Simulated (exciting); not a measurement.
The system is AgI.

```
I Ag
1.0
     0.00000    3.08450    3.08450
     3.08450    0.00000    3.08450
     3.08450    3.08450    0.00000
I Ag
1 1
Direct
  0.50000 0.50000 0.50000
  0.00000 0.00000 0.00000
```

Measurements of this composition are mostly on another form, of space group No. 229.

Base run:

- Program: exciting sodium
- Functional: LDA
- Potentials or basis: all-electron LAPW+lo, shipped species files, valence relativity iora*
- rgkmax: 9
- k mesh: 8 × 8 × 8
- Occupations: gaussian, width 0.02 eV
- Spin: no spin polarisation

Its results: band gap on the k mesh 0.52 eV, indirect (least direct gap 1.99 eV).

Question: The run is repeated on the same cell with these changes: functional from LDA to PBEsol; occupations from gaussian, width 0.02 eV to gaussian, width 0.05 eV. What comes out?

Answer: Band gap on the k mesh 0.63 eV, indirect (least direct gap 2.12 eV).

Caveats: spin-orbit coupling is left out, which moves the levels of the heavy elements.

A k mesh can miss the band edges.

Wall times with 2 atoms in the input: PBEsol single point, 1.9 min; LDA single point, 2.8 min. They ran on one thread of Arm Neoverse V2. Launch command: `OMP_NUM_THREADS=1 exciting_smp`. The times give a sense of scale, and aren't a controlled comparison. The hosts were shared with other jobs, which can slow a run.
